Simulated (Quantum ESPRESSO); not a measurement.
Wanted: the native input for a Quantum ESPRESSO 7.5 run.

| Item | Value |
| --- | --- |
| Task | single point |
| Functional | PBE |
| Potentials or basis | SG15 PBE 1.2 |
| Cutoff | 952 eV |
| Density cutoff | 3810 eV |
| k mesh | 6 × 6 × 4 |
| Occupations | fermi-dirac, width 0.05 eV |
| Spin | no spin polarisation |
| Mixing beta | 0.5 |
| Most SCF iterations | 120 |
| SCF threshold | 8e-10 Ry |

BP:

```xyz
4
Lattice="3.1883 0.0000 0.0000 -1.5942 2.7612 0.0000 0.0000 0.0000 5.2901" Properties=species:S:1:pos:R:3 pbc="T T T"
P     0.0000    1.8408    1.9816
P     1.5942    0.9204    4.6267
B     0.0000    1.8408    0.0022
B     1.5942    0.9204    2.6472
```

Measurements of this composition are mostly on another form, of space group No. 216.

One way to write it, as run:

pw.in

```
&CONTROL
  calculation = 'scf'
  prefix = 'pwscf'
  outdir = './tmp'
  pseudo_dir = './pseudo'
  tprnfor = .true.
  tstress = .true.
  disk_io = 'nowf'
/
&SYSTEM
  ibrav = 0
  nat = 4
  ntyp = 2
  ecutwfc = 70
  nbnd = 14
  occupations = 'smearing'
  smearing = 'fd'
  degauss = 0.00367493
/
&ELECTRONS
  conv_thr = 8d-10
  electron_maxstep = 120
  mixing_beta = 0.5
/
ATOMIC_SPECIES
P     30.9738 P_ONCV_PBE-1.2.upf
B     10.8100 B_ONCV_PBE-1.2.upf
CELL_PARAMETERS angstrom
   3.1883156361    0.0000000000    0.0000000000
  -1.5941578181    2.7611623362    0.0000000000
   0.0000000000    0.0000000000    5.2900735300
ATOMIC_POSITIONS crystal
P      0.3333333333    0.6666666667    0.3745926600
P      0.6666666667    0.3333333333    0.8745926600
B      0.3333333333    0.6666666667    0.0004073400
B      0.6666666667    0.3333333333    0.5004073400
K_POINTS automatic
6 6 4 0 0 0
```

Potentials or basis: SG15 PBE 1.2.

Run with:

```bash
$ OMP_NUM_THREADS=1 mpirun -n 4 pw.x -nk 2 -in pw.in > pw.out
```

It gave:

| Property | Result |
| --- | --- |
| Pressure | 1.0 GPa |
| Largest force | 0.013 eV/Å |
| Band gap on the k mesh | 1.06 eV, indirect (least direct gap 2.77 eV) |

Wall time 22 s on 4 MPI ranks on Intel(R) Xeon(R) Processor @ 2.50GHz (Skylake/Cascade Lake), on a shared host, peak memory 0.24 GiB a rank.
